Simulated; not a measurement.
K4BeAs2 and K$_{4}$BeP$_{2}$: one element swapped

```
As K Be
1.0
     5.74752    0.00000    0.00000
    -2.87376    4.97750    0.00000
     0.00000   -3.31833    8.61648
As K Be
2 4 1
Direct
  0.07885 0.15770 0.23655
  0.92115 0.84230 0.76345
  0.37662 0.75324 0.12986
  0.62338 0.24676 0.87014
  0.20862 0.41724 0.62586
  0.79138 0.58276 0.37414
  0.00000 0.00000 0.00000
```

Computed with plane-wave PAW DFT: r2SCAN, 500 eV cutoff, 6×6×6 Γ-centred mesh, fermi-dirac occupations of width 0.100 eV. Spin: none. Single points at fixed atoms.

Now every As is replaced by P on the same fractional sites, and the cell goes from 35.21 to 33.60 Å³ an atom (a = 5.658 Å, b = 5.658 Å, c = 9.090 Å, α = 108.13°, β = 90.00°, γ = 120.00°; 6×6×6 Γ-centred mesh, fermi-dirac occupations of width 0.016 eV).

How do gap, charges, pressure and binding respond?

The runs give:

```json
{"quantity": "gap on the mesh (eV)", "K4BeAs2": "1.24", "K$_{4}$BeP$_{2}$": "1.43"}
{"quantity": "pressure (GPa)", "K4BeAs2": "-0.1", "K$_{4}$BeP$_{2}$": "-0.9"}
{"quantity": "formation energy (eV/atom)", "K4BeAs2": "-0.557", "K$_{4}$BeP$_{2}$": "-0.515"}
```

Mean Bader charges in e: As -2.25 becomes P -2.27; K +0.76 → +0.76, Be +1.47 → +1.49. P is about as electronegative as As (Pauling 2.19 against 2.18), and the charges barely move. The gap on the mesh goes from 1.24 to 1.43 eV.

Origins: K4BeAs2, a known structure type with other elements put in, at an estimated volume; K4BeP2, a database entry at a slightly scaled volume. An invented cell need not be a known compound.

Caveats: atoms and cells are not relaxed; pressure is positive in compression; a dash marks a value that doesn't apply or isn't given.

Timing: of two timed runs behind this (inputs of 7 atoms), the shorter needed 88 s of wall time and the longer 1.8 min, on one thread (processor not recorded). The program was a development build.
